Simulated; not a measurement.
## K₅CuCO₅, one structure, two calculations

Cell: a Materials Project structure (computed, not necessarily an observed phase), atoms as given.

```cif
data_K5CuCO5
_symmetry_space_group_name_H-M 'Aem2'
_symmetry_Int_Tables_number 39
_cell_length_a 8.8654
_cell_length_b 10.9398
_cell_length_c 10.6539
_cell_angle_alpha 90.000
_cell_angle_beta 90.000
_cell_angle_gamma 90.000
loop_
_atom_site_label
_atom_site_type_symbol
_atom_site_symmetry_multiplicity
_atom_site_Wyckoff_symbol
_atom_site_fract_x
_atom_site_fract_y
_atom_site_fract_z
K1 K 4 c 0.7589 0.7500 0.7146
K2 K 8 d 0.7486 0.0348 0.5042
K4 K 4 c 0.7656 0.7500 0.3008
K9 K 4 b 0.5000 0.0000 0.2479
Cu Cu 4 a 0.0000 0.0000 0.2509
C C 4 c 0.4859 0.2500 0.5209
O15 O 8 d 0.7971 0.0137 0.2515
O19 O 4 c 0.4411 0.7500 0.6272
O20 O 8 d 0.4481 0.1466 0.4686
```

One atom of each set is listed; the run and its k-mesh use a cell of 24 atoms with edges of 8.87, 7.64, 7.64 Å.

First run. Computed with an electronic-structure code: DFT, PBE, plane waves and PAW, scalar-relativistic, 420 eV cutoff, Γ-centred 3×3×3 k-points, Fermi–Dirac smearing 0.02 eV.

```
site  V_zz (10²¹ V/m²)     η
  K1             -6.80  0.47
  K2             -4.27  0.49
  K4             -2.55  0.73
  K9             -3.89  0.09
  Cu             -6.56  0.05
   C              2.61  0.01
 O15              5.08  0.11
 O19            -12.33  0.88
 O20            -12.45  0.88
```

Second run. The same atoms and settings, except that the functional is r2SCAN and the cutoff is 500 eV.

(1) Given the first result, estimate the second.

Answers

(1) 

```tsv
site	V_zz	η	change of V_zz
K1	-7.11	0.47	-0.31
K2	-4.45	0.49	-0.18
K4	-2.62	0.70	-0.07
K9	-4.21	0.10	-0.32
Cu	-8.32	0.04	-1.76
C	3.07	0.01	+0.46
O15	5.11	0.11	+0.03
O19	-12.77	0.88	-0.44
O20	-12.90	0.89	-0.45
```

The largest change of V_zz is on Cu, from -6.56 to -8.32. In per cent, |V_zz| changes by +3 to +8 on K, +27 on Cu, +18 on C, +1 to +4 on O (all sites that start above 0.5).

Semilocal functionals underestimate gradients at Cu(I) with two or three neighbours, in Cu₂O by a fifth to nearly a half.
For the first run: The largest force is 0.3 eV/Å, so the atoms aren't at the calculated equilibrium and relaxing them would move these values.
For the second run: The largest force is 0.8 eV/Å, so the atoms aren't at the calculated equilibrium and relaxing them would move these values.

Cost: of two timed runs behind this (inputs of 24 atoms), the shorter needed 46 s of wall time and the longer 1.7 min, on one thread of Intel Xeon 6975P-C (Granite Rapids). Launch command: `dft run input.yaml --threads 1 --pin off --max-ram 2560MiB --backend cpu --events-out ev --progress --plain --runs-dir out`. The hosts were shared, so the times are rough. The program was a development build.
